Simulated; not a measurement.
# LiHg: how the settings move a relaxation

Question: which choices in the input matter for LiHg?

Method: reference: DFT, PBEsol, PAW with the program's default frozen-core files, scalar-relativistic; relaxation of cell and atoms.

**1. The starting structure**

It takes space group Pm-3m (No. 221, cubic). The conventional cell has a = 3.261 Å, b = 3.261 Å, c = 3.261 Å, α = 90.00°, β = 90.00°, γ = 90.00°. Around Li (site symmetry m-3m) lie 8 Hg at 2.82 Å. Around Hg (site symmetry m-3m) lie 8 Li at 2.82 Å.

As a file:

```
CELL_PARAMETERS angstrom
3.26058 0.00000 0.00000
0.00000 3.26058 0.00000
0.00000 0.00000 3.26058
ATOMIC_POSITIONS crystal
Li 0.00000 0.00000 0.00000
Hg 0.50000 0.50000 0.50000
```

**2. The reference run**

input.yaml reads:

```yaml
crystal:
  lattice:
    - [3.26057979832, 0.0, 0.0]
    - [0.0, 3.26057979832, 0.0]
    - [0.0, 0.0, 3.26057979832]
  atoms:
    - { symbol: Li, position: [0.0, 0.0, 0.0] }
    - { symbol: Hg, position: [0.5, 0.5, 0.5] }
kpoints:
  mp_grid: { grid: [14, 14, 14] }
scf:
  occupations: { method: fermi_dirac, width: 0.1 }
hamiltonian:
  xc: pbesol
  pseudopotentials: { kind: paw }
relax:
  f_tol: 0.002
  max_steps: 80
  cell: { p_target: 30 }
output:
  forces: true
  stress: true
  write_density: true
  write_potential: true
  elf: true
  volumetric_format: npy
```

Command:

```sh
> dft run input.yaml --threads 1 --pin off --max-ram 2048MiB --backend cpu --events-out ev --progress --plain --runs-dir out
```

The main lines of its log:

```text
[...]
Basis set: ecut = 420 eV, 691 PW (Γ), exchange–correlation on 48×48×48 points (8 copies of the dense FFT grid, shifted against one another)
[...]
k-points: 120 of 2744
[...]
SCF iter   1: F=—  HF=-13871.866672 eV  |F-HF|=—  |Δ(HF+E_count)|=         —  Δρ=3.13e-3  dr2=3.17e-3  ethr=1.77e-3  ⟨swp⟩=5.5  Hψ=8853  notcnv=0
preconditioner: auto → none  [metal: Δε(μ)=0.060 eV  Ē_g=12.998 eV  σ=0.100 eV  W_gap=0.15  n_scr=6 (ndim 8)  ℏωp=22.7 eV  f_vac=0.000  D(μ)=0.68/eV (n_scr^D=0)  sad-step TF]
SCF iter   2: F=—  HF=-13871.865639 eV  |F-HF|=—  |Δ(HF+E_count)|=   1.03e-3  Δρ=1.34e-3  dr2=5.42e-4  ethr=1.38e-5  ⟨swp⟩=2.1  Hψ=3747  notcnv=0
[...]
relax step   1: F+E_penalty+E_count = -13871.86530776 eV  Δ(F+E_penalty+E_count) = +0.000e0 eV  max|allowed force component| = 1.904e-29 eV/Å  Δτ_max = 0.0000 Å  P = -0.014 GPa  Ω = 34.664 Å³  (6 SCF iters, dr2 threshold 1.00e-7 eV, accepted)
[...]
Basis set: ecut = 420 eV, 587 PW (Γ), exchange–correlation on 48×48×48 points (8 copies of the dense FFT grid, shifted against one another)
[...]
relax step   2: F+E_penalty+E_count = -13871.75610589 eV  Δ(F+E_penalty+E_count) = +1.092e-1 eV  max|allowed force component| = 1.159e-29 eV/Å  Δτ_max = 0.0000 Å  P = +8.601 GPa  Ω = 29.838 Å³  energy of the carried Pulay correction = +9.929e-4 eV  (6 SCF iter
[...]
Basis set: ecut = 420 eV, 485 PW (Γ), exchange–correlation on 48×48×48 points (8 copies of the dense FFT grid, shifted against one another)
[...]
relax step   3: F+E_penalty+E_count = -13871.30861599 eV  Δ(F+E_penalty+E_count) = +4.475e-1 eV  max|allowed force component| = 5.473e-29 eV/Å  Δτ_max = 0.0000 Å  P = +26.909 GPa  Ω = 25.482 Å³  energy of the carried Pulay correction = +2.027e-3 eV  (6 SCF ite
[...]
Basis set: ecut = 420 eV, 461 PW (Γ), exchange–correlation on 48×48×48 points (8 copies of the dense FFT grid, shifted against one another)
[...]
relax step   4: F+E_penalty+E_count = -13871.21412004 eV  Δ(F+E_penalty+E_count) = +9.450e-2 eV  max|allowed force component| = 4.199e-30 eV/Å  Δτ_max = 0.0000 Å  P = +30.391 GPa  Ω = 24.952 Å³  energy of the carried Pulay correction = +2.163e-3 eV  (5 SCF ite
[...]
relax step   5: F+E_penalty+E_count = -13871.22470718 eV  Δ(F+E_penalty+E_count) = -1.059e-2 eV  max|allowed force component| = 6.837e-30 eV/Å  Δτ_max = 0.0000 Å  P = +30.004 GPa  Ω = 25.008 Å³  energy of the carried Pulay correction = +2.148e-3 eV  (3 SCF ite
Basis set: ecut = 420 eV, 461 PW (Γ), exchange–correlation on 40×40×40 points (8 copies of the dense FFT grid, shifted against one another)
[...]
SCF iter   6: F=-13871.223113 eV  HF=-13871.223113 eV  |F-HF|=5.46e-12  |Δ(HF+E_count)|=  2.73e-11  Δρ=6.62e-8  dr2=5.39e-13  ethr=1.00e-12  ⟨swp⟩=5.0  Hψ=7083  notcnv=0
[...]
relax step   6: F+E_penalty+E_count = -13871.22311253 eV  Δ(F+E_penalty+E_count) = +1.595e-3 eV  max|allowed force component| = 3.172e-30 eV/Å  Δτ_max = 0.0000 Å  P = +29.979 GPa  Ω = 25.008 Å³  stress off target by 2.12e-2 GPa  SCF on the basis re-selected at
[...]
SCF converged after 6 iterations
Free energy (F): -13871.223113 eV
[...]
E sigma→0 (E₀):  -13871.214063 eV
[...]
Fermi energy:    17.239351 eV
[...]
  P = ⅓ Tr σ = 29.9788 GPa (299.788 kbar)
[...]
--- Relaxed structure (5 steps of the walk, 5 accepted, 1 SCFs on fresh bases) ---
[...]
```

Wall time 19 s (1 thread of Arm Neoverse V1, shared host); peak memory 0.36 GiB.

**3. Changing settings: mixing.algorithm anderson, mixing.beta 0.05**

input.yaml: that of step 2 with these lines changed.

```diff
@@ -12,2 +12,3 @@
   occupations: { method: fermi_dirac, width: 0.1 }
+  mixing: { algorithm: anderson, beta: 0.05 }
 hamiltonian:
@@ -22,5 +23 @@
   stress: true
-  write_density: true
-  write_potential: true
-  elf: true
-  volumetric_format: npy
```

Command:

```sh
> dft run input.yaml --threads 1 --pin off --max-ram 2048MiB --backend cpu --events-out ev --progress --plain --runs-dir out
```

The log of the run:

```text
Engine: dft
Pseudopotentials: kind: paw
Pseudopotential: Li, paw, valence charge 3, recommended cutoff 420 eV (normal), Li.paw
Pseudopotential: Hg, paw, valence charge 20, recommended cutoff 420 eV (normal), Hg.paw
Functional definition: PBEsol
  exchange = pbesol_x
  correlation = pbesol_c
Crystal: 2 atoms, lattice volume = 34.664 Å³
Basis set: ecut = 420 eV, 691 PW (Γ), exchange–correlation on 48×48×48 points (8 copies of the dense FFT grid, shifted against one another)
Bands: 16, of which v1, the nominal top of the filled ones, is band 12 counted from 1 (11 counted from 0)
Symmetry: 48 space group operations
Space group: Pm-3m (ITA 221), of the structure as read, at distance tolerance 3.3e-5 Å
k-points: 120 of 2744
Non-local potential: Li, projectors of the file, l = 0: 3, l = 1: 2, l = 2: 1
Non-local potential: Hg, projectors of the file, l = 0: 3, l = 1: 2, l = 2: 2, l = 3: 1
PAW form: soft (Blöchl's): semilocal exchange-correlation on the pseudo side does not see the compensation charge
PAW frozen core: Hg, regenerated for the run's functional, and the local potential with it (the file was generated under x = pbe(κ = 0.804, μ = 0.2195149727645171), c = pbe(β = 0.06672455060314922))
PAW one-centre angular grid: Li, 110 points (default); XC on 64 Gauss nodes
PAW one-centre angular grid: Hg, 590 points (default); XC on 64 Gauss nodes
Initial density: superposition of atomic densities (neutral atoms: chi_scale 0, normalization atom), corrected by the library's trained network
Initial wavefunctions: pseudopotential atomic-orbital guess
Functional: x = pbesol(κ = 0.804, μ = 0.12345679012345678), c = pbesol(β = 0.046)
SCF iter   1: F=—  HF=-13871.866672 eV  |F-HF|=—  |Δ(HF+E_count)|=         —  Δρ=3.13e-3  dr2=3.17e-3  ethr=1.77e-3  ⟨swp⟩=5.5  Hψ=8853  notcnv=0
preconditioner: auto → none  [metal: Δε(μ)=0.060 eV  Ē_g=12.998 eV  σ=0.100 eV  W_gap=0.15  n_scr=6 (ndim 8)  ℏωp=22.7 eV  f_vac=0.000  D(μ)=0.68/eV (n_scr^D=0)  sad-step TF]
SCF iter   2: F=—  HF=-13871.866928 eV  |F-HF|=—  |Δ(HF+E_count)|=   2.56e-4  Δρ=2.92e-3  dr2=2.73e-3  ethr=1.38e-5  ⟨swp⟩=1.6  Hψ=2976  notcnv=0  κ⁻¹=1.0e0(r=1)
SCF iter   3: F=—  HF=-13871.865421 eV  |F-HF|=—  |Δ(HF+E_count)|=   1.51e-3  Δρ=9.02e-4  dr2=2.14e-4  ethr=1.18e-5  ⟨swp⟩=2.0  Hψ=2643  notcnv=0  defer=2  κ⁻¹=5.9e-5(r=2)
SCF iter   4: F=—  HF=-13871.865314 eV  |F-HF|=—  |Δ(HF+E_count)|=   1.07e-4  Δρ=6.96e-4  dr2=7.71e-5  ethr=9.30e-7  ⟨swp⟩=2.0  Hψ=2666  notcnv=0  defer=2  κ⁻¹=2.9e-5(r=3)
SCF iter   5: F=—  HF=-13871.865309 eV  |F-HF|=—  |Δ(HF+E_count)|=   4.73e-6  Δρ=1.69e-4  dr2=6.17e-6  ethr=3.35e-7  ⟨swp⟩=2.0  Hψ=2389  notcnv=0  defer=2  κ⁻¹=2.6e-7(r=4)
SCF iter   6: F=—  HF=-13871.865308 eV  |F-HF|=—  |Δ(HF+E_count)|=   1.59e-6  Δρ=5.92e-5  dr2=4.01e-7  ethr=2.68e-8  ⟨swp⟩=2.0  Hψ=3144  notcnv=0  defer=2  κ⁻¹=1.5e-7(r=5)
SCF iter   7: F=—  HF=-13871.865308 eV  |F-HF|=—  |Δ(HF+E_count)|=   3.66e-7  Δρ=5.39e-5  dr2=4.99e-7  ethr=4.35e-10  ⟨swp⟩=4.0  Hψ=5998  notcnv=0  κ⁻¹=2.4e-9(r=6)
SCF iter   8: F=-13871.865308 eV  HF=-13871.865308 eV  |F-HF|=2.40e-9  |Δ(HF+E_count)|=   2.70e-7  Δρ=1.50e-5  dr2=2.52e-8  ethr=4.35e-10  ⟨swp⟩=2.8  Hψ=7413  notcnv=0
SCF 1 converged in 8 iterations: F = -13871.865308 eV  dr2 = 2.52e-8
relax step   1: F+E_penalty+E_count = -13871.86530775 eV  Δ(F+E_penalty+E_count) = +0.000e0 eV  max|allowed force component| = 1.915e-29 eV/Å  Δτ_max = 0.0000 Å  P = -0.013 GPa  Ω = 34.664 Å³  (8 SCF iters, dr2 threshold 1.00e-7 eV, accepted)
Crystal: 2 atoms, lattice volume = 29.838 Å³
Basis set: ecut = 420 eV, 587 PW (Γ), exchange–correlation on 48×48×48 points (8 copies of the dense FFT grid, shifted against one another)
Initial density: handed on by an earlier stage of this run
Initial wavefunctions: those handed on with the density
iter 1 solved again at ethr=2.63e-4 eV; its pass at ethr=3.10e-3 eV (dr2=6.06e-2 eV) is discarded
SCF iter   1: F=—  HF=-13871.778610 eV  |F-HF|=—  |Δ(HF+E_count)|=         —  Δρ=1.09e-2  dr2=6.15e-2  ethr=2.63e-4  ⟨swp⟩=1.0  Hψ=11972  notcnv=0
preconditioner: auto → none  [metal: Δε(μ)=0.067 eV  Ē_g=13.904 eV  σ=0.100 eV  W_gap=0.17  n_scr=6 (ndim 8)  ℏωp=24.5 eV  f_vac=0.000  D(μ)=0.59/eV (n_scr^D=0)]
SCF iter   2: F=—  HF=-13871.773903 eV  |F-HF|=—  |Δ(HF+E_count)|=   4.71e-3  Δρ=9.67e-3  dr2=4.83e-2  ethr=2.63e-4  ⟨swp⟩=1.0  Hψ=1920  notcnv=0  κ⁻¹=1.0e0(r=1)
SCF iter   3: F=—  HF=-13871.757459 eV  |F-HF|=—  |Δ(HF+E_count)|=   1.64e-2  Δρ=4.19e-3  dr2=2.77e-3  ethr=2.10e-4  ⟨swp⟩=2.0  Hψ=3180  notcnv=0  κ⁻¹=2.8e-7(r=2)
SCF iter   4: F=—  HF=-13871.759362 eV  |F-HF|=—  |Δ(HF+E_count)|=   1.90e-3  Δρ=5.71e-3  dr2=9.32e-3  ethr=1.20e-5  ⟨swp⟩=2.0  Hψ=4105  notcnv=0  defer=1  κ⁻¹=1.3e-7(r=3)
SCF iter   5: F=—  HF=-13871.756108 eV  |F-HF|=—  |Δ(HF+E_count)|=   3.25e-3  Δρ=4.67e-4  dr2=3.78e-5  ethr=1.20e-5  ⟨swp⟩=2.0  Hψ=3218  notcnv=0  defer=3  κ⁻¹=5.8e-8(r=4)
SCF iter   6: F=—  HF=-13871.756120 eV  |F-HF|=—  |Δ(HF+E_count)|=   1.27e-5  Δρ=4.03e-4  dr2=4.78e-5  ethr=1.64e-7  ⟨swp⟩=1.0  Hψ=1967  notcnv=0  defer=3  κ⁻¹=1.6e-8(r=5)
SCF iter   7: F=-13871.756106 eV  HF=-13871.756106 eV  |F-HF|=6.86e-8  |Δ(HF+E_count)|=   1.43e-5  Δρ=1.98e-5  dr2=3.84e-8  ethr=8.70e-10  ⟨swp⟩=3.0  Hψ=7843  notcnv=0
SCF 2 converged in 7 iterations: F = -13871.756106 eV  dr2 = 3.84e-8
relax step   2: F+E_penalty+E_count = -13871.75610587 eV  Δ(F+E_penalty+E_count) = +1.092e-1 eV  max|allowed force component| = 1.049e-29 eV/Å  Δτ_max = 0.0000 Å  P = +8.602 GPa  Ω = 29.838 Å³  energy of the carried Pulay correction = +9.934e-4 eV  (7 SCF iters, dr2 threshold 2.00e-7 eV, accepted)
Crystal: 2 atoms, lattice volume = 25.482 Å³
Basis set: ecut = 420 eV, 485 PW (Γ), exchange–correlation on 48×48×48 points (8 copies of the dense FFT grid, shifted against one another)
iter 1 solved again at ethr=2.77e-4 eV; its pass at ethr=3.10e-3 eV (dr2=6.37e-2 eV) is discarded
SCF iter   1: F=—  HF=-13871.332126 eV  |F-HF|=—  |Δ(HF+E_count)|=         —  Δρ=1.27e-2  dr2=6.44e-2  ethr=2.77e-4  ⟨swp⟩=1.0  Hψ=12003  notcnv=0
preconditioner: auto → none  [metal: Δε(μ)=0.025 eV  Ē_g=15.217 eV  σ=0.100 eV  W_gap=0.06  n_scr=6 (ndim 8)  ℏωp=26.5 eV  f_vac=0.000  D(μ)=0.58/eV (n_scr^D=0)]
SCF iter   2: F=—  HF=-13871.327213 eV  |F-HF|=—  |Δ(HF+E_count)|=   4.91e-3  Δρ=1.13e-2  dr2=5.07e-2  ethr=2.77e-4  ⟨swp⟩=1.0  Hψ=1920  notcnv=0  κ⁻¹=1.0e0(r=1)
SCF iter   3: F=—  HF=-13871.309869 eV  |F-HF|=—  |Δ(HF+E_count)|=   1.73e-2  Δρ=4.84e-3  dr2=2.79e-3  ethr=2.21e-4  ⟨swp⟩=2.0  Hψ=3186  notcnv=0  κ⁻¹=1.7e-7(r=2)
SCF iter   4: F=—  HF=-13871.312754 eV  |F-HF|=—  |Δ(HF+E_count)|=   2.89e-3  Δρ=7.26e-3  dr2=1.13e-2  ethr=1.21e-5  ⟨swp⟩=2.0  Hψ=4173  notcnv=0  defer=4  κ⁻¹=1.2e-7(r=3)
SCF iter   5: F=—  HF=-13871.308602 eV  |F-HF|=—  |Δ(HF+E_count)|=   4.15e-3  Δρ=3.19e-4  dr2=9.49e-6  ethr=1.21e-5  ⟨swp⟩=2.0  Hψ=3353  notcnv=0  defer=7  κ⁻¹=5.4e-8(r=4)
SCF iter   6: F=—  HF=-13871.308633 eV  |F-HF|=—  |Δ(HF+E_count)|=   3.07e-5  Δρ=5.09e-4  dr2=5.63e-5  ethr=4.13e-8  ⟨swp⟩=2.0  Hψ=3374  notcnv=0  defer=7  κ⁻¹=8.4e-9(r=5)
SCF iter   7: F=—  HF=-13871.308616 eV  |F-HF|=—  |Δ(HF+E_count)|=   1.66e-5  Δρ=3.95e-5  dr2=2.59e-7  ethr=4.13e-8  ⟨swp⟩=2.0  Hψ=3288  notcnv=0  defer=7  κ⁻¹=6.0e-10(r=6)
SCF iter   8: F=—  HF=-13871.308616 eV  |F-HF|=—  |Δ(HF+E_count)|=   2.82e-8  Δρ=5.01e-5  dr2=4.76e-7  ethr=8.70e-10  ⟨swp⟩=3.7  Hψ=5317  notcnv=0  κ⁻¹=4.2e-11(r=7)
SCF iter   9: F=-13871.308616 eV  HF=-13871.308616 eV  |F-HF|=3.61e-9  |Δ(HF+E_count)|=   1.70e-7  Δρ=3.84e-6  dr2=3.52e-9  ethr=8.70e-10  ⟨swp⟩=2.1  Hψ=6966  notcnv=0
SCF 3 converged in 9 iterations: F = -13871.308616 eV  dr2 = 3.52e-9
relax step   3: F+E_penalty+E_count = -13871.30861599 eV  Δ(F+E_penalty+E_count) = +4.475e-1 eV  max|allowed force component| = 2.544e-29 eV/Å  Δτ_max = 0.0000 Å  P = +26.909 GPa  Ω = 25.482 Å³  energy of the carried Pulay correction = +2.028e-3 eV  (9 SCF iters, dr2 threshold 2.00e-7 eV, accepted)
[... 11 lines left out ...]
relax step   4: F+E_penalty+E_count = -13871.21411334 eV  Δ(F+E_penalty+E_count) = +9.450e-2 eV  max|allowed force component| = 1.895e-29 eV/Å  Δτ_max = 0.0000 Å  P = +30.390 GPa  Ω = 24.952 Å³  energy of the carried Pulay correction = +2.164e-3 eV  (6 SCF iters, dr2 threshold 2.00e-7 eV, accepted)
[... 9 lines left out ...]
relax step   5: F+E_penalty+E_count = -13871.22467833 eV  Δ(F+E_penalty+E_count) = -1.056e-2 eV  max|allowed force component| = 7.379e-30 eV/Å  Δτ_max = 0.0000 Å  P = +30.004 GPa  Ω = 25.008 Å³  energy of the carried Pulay correction = +2.149e-3 eV  (5 SCF iters, dr2 threshold 2.00e-7 eV, accepted)
Basis set: ecut = 420 eV, 461 PW (Γ), exchange–correlation on 40×40×40 points (8 copies of the dense FFT grid, shifted against one another)
Initial wavefunctions: pseudopotential atomic-orbital guess (no wavefunctions were taken with the density)
iter 1 solved again at ethr=4.63e-8 eV; its pass at ethr=3.10e-3 eV (dr2=1.07e-5 eV) is discarded
SCF iter   1: F=—  HF=-13871.223095 eV  |F-HF|=—  |Δ(HF+E_count)|=         —  Δρ=5.41e-4  dr2=1.07e-5  ethr=4.63e-8  ⟨swp⟩=3.1  Hψ=13535  notcnv=0
preconditioner: auto → none  [metal: Δε(μ)=0.073 eV  Ē_g=15.595 eV  σ=0.100 eV  W_gap=0.18  n_scr=6 (ndim 8)  ℏωp=26.8 eV  f_vac=0.000  D(μ)=0.58/eV (n_scr^D=0)]
SCF iter   2: F=—  HF=-13871.223088 eV  |F-HF|=—  |Δ(HF+E_count)|=   7.59e-6  Δρ=5.11e-4  dr2=9.38e-6  ethr=4.63e-8  ⟨swp⟩=1.0  Hψ=1920  notcnv=0  κ⁻¹=1.0e0(r=1)
SCF iter   3: F=—  HF=-13871.223074 eV  |F-HF|=—  |Δ(HF+E_count)|=   1.33e-5  Δρ=1.85e-4  dr2=1.71e-6  ethr=4.08e-8  ⟨swp⟩=2.0  Hψ=3120  notcnv=0  κ⁻¹=5.1e-6(r=2)
SCF iter   4: F=—  HF=-13871.223084 eV  |F-HF|=—  |Δ(HF+E_count)|=   9.12e-6  Δρ=7.30e-5  dr2=3.30e-7  ethr=7.41e-9  ⟨swp⟩=1.0  Hψ=1920  notcnv=0  κ⁻¹=2.7e-6(r=3)
SCF iter   5: F=—  HF=-13871.223084 eV  |F-HF|=—  |Δ(HF+E_count)|=   1.61e-7  Δρ=2.03e-5  dr2=3.84e-8  ethr=1.44e-9  ⟨swp⟩=2.0  Hψ=2579  notcnv=0  κ⁻¹=1.8e-7(r=4)
SCF iter   6: F=—  HF=-13871.223084 eV  |F-HF|=—  |Δ(HF+E_count)|=   1.57e-8  Δρ=1.31e-5  dr2=4.89e-8  ethr=1.67e-10  ⟨swp⟩=2.0  Hψ=2753  notcnv=0  κ⁻¹=2.3e-8(r=5)
SCF iter   7: F=—  HF=-13871.223084 eV  |F-HF|=—  |Δ(HF+E_count)|=   1.59e-8  Δρ=1.46e-6  dr2=6.45e-10  ethr=1.67e-10  ⟨swp⟩=2.0  Hψ=2664  notcnv=0  κ⁻¹=2.1e-8(r=6)
SCF iter   8: F=—  HF=-13871.223084 eV  |F-HF|=—  |Δ(HF+E_count)|=  2.07e-10  Δρ=8.51e-7  dr2=2.10e-10  ethr=2.80e-12  ⟨swp⟩=2.0  Hψ=2816  notcnv=0  κ⁻¹=5.0e-10(r=7)
SCF iter   9: F=-13871.223084 eV  HF=-13871.223084 eV  |F-HF|=7.28e-12  |Δ(HF+E_count)|=  6.91e-11  Δρ=1.19e-7  dr2=1.87e-12  ethr=1.00e-12  ⟨swp⟩=3.5  Hψ=7868  notcnv=0
SCF 6 converged in 9 iterations: F = -13871.223084 eV  dr2 = 1.87e-12
relax step   6: F+E_penalty+E_count = -13871.22308371 eV  Δ(F+E_penalty+E_count) = +1.595e-3 eV  max|allowed force component| = 1.057e-29 eV/Å  Δτ_max = 0.0000 Å  P = +29.980 GPa  Ω = 25.008 Å³  stress off target by 2.01e-2 GPa  SCF on the basis re-selected at this cell (its energy is not comparable with the rows above)  (9 SCF iters)
basis re-selected at this cell: Δ(F+E_penalty+E_count) = +1.595e-3 eV, ΔP = -0.024 GPa vs the last step (what re-selecting the basis moved, of the pressure what is left beyond the Pulay correction that the steps carried, after the strain that the cell walked since its last selection, with what the two solves' SCF thresholds leave and, on support functions, any second-order correction that the steps lacked; it is no measure of the basis error at this ecutwfc). The dense FFT grid was sized anew with the basis: this SCF ran on 20×20×20 points, the steps before it on 24×24×24, so part of this shift can come from that change (see relax.cell in the input reference). This SCF's stress stands 2.01e-2 GPa from its target on what of the cell is left free (relax.cell.stress_tol is 5.00e-2 GPa) and its largest allowed force component is 1.06e-29 eV/Å (relax.f_tol is 2.00e-3 eV/Å): within both
SCF converged after 9 iterations
Stability not checked: this state was not tested for a lower state beside it, because the mixer in use, unlike msr1, does not test its closes by its own steps (another_mixer; see scf.mixing.algorithm and scf.lower_state_search)
Free energy (F): -13871.223084 eV
Harris-Foulkes:  -13871.223084 eV  (|F-HF|=7.28e-12)
Internal energy: -13871.204984 eV  (E = F + TS)
E sigma→0 (E₀):  -13871.214034 eV
Entropy (-TS):   -0.018100 eV (-9.050 meV/atom)
Fermi energy:    17.239483 eV
--- Per-component energies (eV) ---
  E_band       = -407.748494
  E_kinetic    = 633.868695
  E_local      = -2450.368016  (includes V_loc(G=0)·N_el)
  E_nonlocal   = 40.354058
  E_hartree    = 1051.683986
  E_xc         = -234.180373
  E_vxc        = -281.656042  (∫ρ·V_xc dr)
  E_paw        = -9818.872457  (= ΣΔE_a)
  E_vpaw       = -453.315930  (= ΣTr[D̂ρ^β])
  E_aug_tail   = 0.000838  (compensation charges beyond the density's cutoff)
  E_ewald      = -3094.020365
  E_core_change = 0.328651  (= ΣΔE_core)
  E_smearing   = -0.018100  (= −TS)
  E_closure    = 0.000000  (closes the sum)
  Σ components = -13871.223084   (vs F -13871.223084, Δ=0.00e0)
--- Forces (eV/Å), atoms counted from 1 ---
  atom   1  Li    -0.00000000    -0.00000000     0.00000000
  atom   2  Hg     0.00000000     0.00000000     0.00000000
  max |Σ_I F_I| component: 2.09e-29 eV/Å
--- Stress (GPa, compression-positive) ---
       29.979881      -0.000000       0.000000
       -0.000000      29.979881       0.000000
        0.000000       0.000000      29.979881
  P = ⅓ Tr σ = 29.9799 GPa (299.799 kbar)
--- Relaxed structure (5 steps of the walk, 5 accepted, 1 SCFs on fresh bases) ---
  F+E_penalty+E_count = -13871.22308371 eV   max|allowed force component| = 1.057e-29 eV/Å   (the final SCF, on the basis selected at the relaxed cell)
  cell:  # Å, volume = 25.0079 Å³
    - [2.9243257852872744, -3.587044521421227e-33, 1.2037062152420224e-34]
    - [-4.614207158427752e-33, 2.9243257852872744, 0.0]
    - [1.2037062152420224e-34, 0.0, 2.9243257852872744]
  atoms:
    - { symbol: Li, position: [-6.306643536521605e-36, 1.5382057406091904e-36, 3.217223493417518e-86] }
    - { symbol: Hg, position: [0.5, 0.5, 0.5] }
```

Run time: 19 s. Hardware: 1 thread of Arm Neoverse V1, shared host; peak memory 0.35 GiB.

The changed mixing doesn't alter the result here (within 0.5 meV/atom).

**4. Comparison**

```tsv
run	ending	energy change	pressure (GPa)	gap (eV)	force (eV/Å)	cycles	time
reference	converged	0	30.0	0.00	0.00	32	19 s
1: mixing.algorithm anderson, mixing.beta 0.05	converged	0.0 meV/atom	30.0	0.00	0.00	44	19 s
```

Times don't compare one to one where runs were asked for different outputs or read a saved state (see the inputs); cycles may leave out searches for a lower state.

Same state: the changed mixing leaves the energy within 0.5 meV/atom.
